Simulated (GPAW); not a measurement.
Runs of GPAW 26.7.0 on InGaP2. Symmetry: R3m, No. 160, trigonal system. The conventional cell has a = 4.055 Å, b = 4.055 Å, c = 19.903 Å, α = 90.00°, β = 90.00°, γ = 120.00°. In (site symmetry 3m) is surrounded by 4 P at 2.52 to 2.58 Å. Ga (site symmetry 3m) is surrounded by 4 P at 2.38 to 2.45 Å. P (site symmetry 3m) is surrounded by 3 Ga at 2.45 Å and 1 In at 2.58 Å. Around P (site symmetry 3m) lie 1 Ga at 2.38 Å and 3 In at 2.52 Å. The cell comes from a database or a generator and needn't be the stable form of this composition.

| task | level | potentials or basis | k mesh | cutoff (eV) | smearing | maxiter | convergence | band path | band points | response ecut | mesh quality | gap on the mesh (eV) | pressure (GPa) | largest force (eV/Å) |
| --- | --- | --- | --- | --- | --- | --- | --- | --- | --- | --- | --- | --- | --- | --- |
| single point | LDA | the program's PAW data sets (release 1.2.1) made for this functional, pw | 6 × 6 × 6 | 450 | fermi-dirac 0.05 eV | 120 | default | - | - | - | not flagged | 0.39 | -4.6 | 0.18 |
| single point | PBEsol | PAW data sets generated in the run's folder for this functional, pw | 8 × 8 × 8 | 600 | fermi-dirac 0.05 eV | 150 | - | - | - | - | not flagged | 0.51 | -2.2 | 0.17 |
| band structure | PBEsol | PAW data sets generated in the run's folder for this functional, pw | 5 × 5 × 5 | 600 | fermi-dirac 0.05 eV | 150 | - | GLB1,BZGX,QFP1Z,LP | 60 | - | not flagged | (b) | -2.2 | 0.16 |
| band structure | r2SCAN | GPAW PAW data sets (gpaw-data 1.2.1), pw | 5 × 5 × 5 | 600 | fermi-dirac 0.05 eV | 150 | - | GLB1,BZGX,QFP1Z,LP | 60 | - | not flagged | 0.94 | -1.7 | (c) |
| band structure | LDA | the program's PAW data sets (release 1.2.1) made for this functional, pw | 5 × 5 × 5 | 600 | fermi-dirac 0.05 eV | 150 | - | GLB1,BZGX,QFP1Z,LP | 60 | - | not flagged | 0.39 | (a) | 0.17 |
| dielectric tensor | LDA | the program's PAW data sets (release 1.2.1) made for this functional, pw | 6 × 6 × 6 | 450 | fermi-dirac 0.001 eV | 150 | - | - | - | 80 eV | not flagged | 0.39 | - | - |

Alike in all rows: no spin polarisation; cell as given.

Estimate the missing entries.

(a) -4.0; (b) 0.50; (c) 0.12.

Caveats: spin-orbit coupling is left out, which moves the levels of the heavy elements; the cutoff is short for stress and forces, so pressures can be off by a GPa or more (some runs); the PAW data sets were made with another functional, which shifts forces and pressure a little (some runs); the dielectric constant isn't converged in the k mesh (some runs); the long-wavelength limit can be off by a per cent or two (some runs); the gap is small at this level, which inflates the dielectric constant (some runs).

A k mesh can miss the band edges, and the runs leave out spin-orbit coupling on Ga, In.

Not every run made on this cell is shown here.

Run times: 6 timed runs behind this (inputs of 4 atoms) needed 33 s to 19 min of wall time each (median 2.3 min), on one thread of various Arm Neoverse and Intel Xeon processors. Among them: LDA single point, 33 s; PBEsol single point, 2 min; LDA band structure, 2.1 min; PBEsol band structure, 2.4 min; r2SCAN band structure, 16 min. The times give a sense of scale, and aren't a controlled comparison. The hosts were shared, so the times are rough.
